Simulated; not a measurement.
Relaxing SnPt

All numbers below come from DFT PBE, scalar-relativistic, plane waves, PAW. Run with 420 eV cutoff, 12×12×12 k-mesh, Gaussian smearing of 0.10 eV, no spin polarisation.

What was changed in CdPt: Cd → Sn on all its sites, cell and atoms relaxed.

Spin–orbit coupling is left out, which can shift energies with elements as heavy as these.

Command:

```bash
dft run input.yaml --threads 1 --pin off --max-ram 1331MiB --backend cpu --events-out ev --progress --plain --runs-dir out
```

Input:

```yaml
crystal:
  lattice:
    - [3.3421394927, 0.0, 0.0]
    - [0.0, 3.3421394927, 0.0]
    - [0.0, 0.0, 3.4459458401]
  atoms:
    - { symbol: Sn, position: [0.0, 0.0, 0.0] }
    - { symbol: Pt, position: [0.5, 0.5, 0.5] }
basis:
  ecutwfc: 420
kpoints:
  mp_grid: { grid: [12, 12, 12] }
hamiltonian:
  xc: pbe
scf:
  occupations: { method: gaussian, width: 0.1 }
output:
  forces: true
  stress: true
  eigenvalues: true
relax:
  adjacent_minimum: "off"
  f_tol: 0.01
  max_steps: 60
  cell: { stress_tol: 0.1 }
```

F is the free energy. Steps run on the plane waves of an earlier cell, but the last one, and at times one on the way, on a freshly chosen basis, so a repeated geometry can differ a little in energy.

Steps:

```tsv
step	F − F(1) (eV)	largest force component (eV/Å)	V (Å³/atom)	P (GPa)
1	0.0000	0.000	19.245	0.47
2	0.0005	0.000	19.442	-0.73
3	-0.0002	0.000	19.322	-0.01
4	-0.0002	0.000	19.322	-0.01
```

Relaxed structure:

```xyz
2
Lattice="3.3481 0.0000 0.0000 0.0000 3.3481 0.0000 0.0000 0.0000 3.4473" Properties=species:S:1:pos:R:3 pbc="T T T"
Sn    0.0000    0.0000    0.0000
Pt    1.6741    1.6741    1.7236
```

The structure is tetragonal, space group P4/mmm (No. 123). Conventional cell: a = 3.348 Å, b = 3.348 Å, c = 3.447 Å, α = 90.00°, β = 90.00°, γ = 90.00°. Sn (site symmetry 4/mmm) is surrounded by 8 Pt at 2.93 Å and 6 Sn at 3.35 to 3.45 Å. Pt (site symmetry 4/mmm) has 8 Sn at 2.93 Å and 6 Pt at 3.35 to 3.45 Å as nearest neighbours.

The run converged. The run took roughly 26 core-seconds.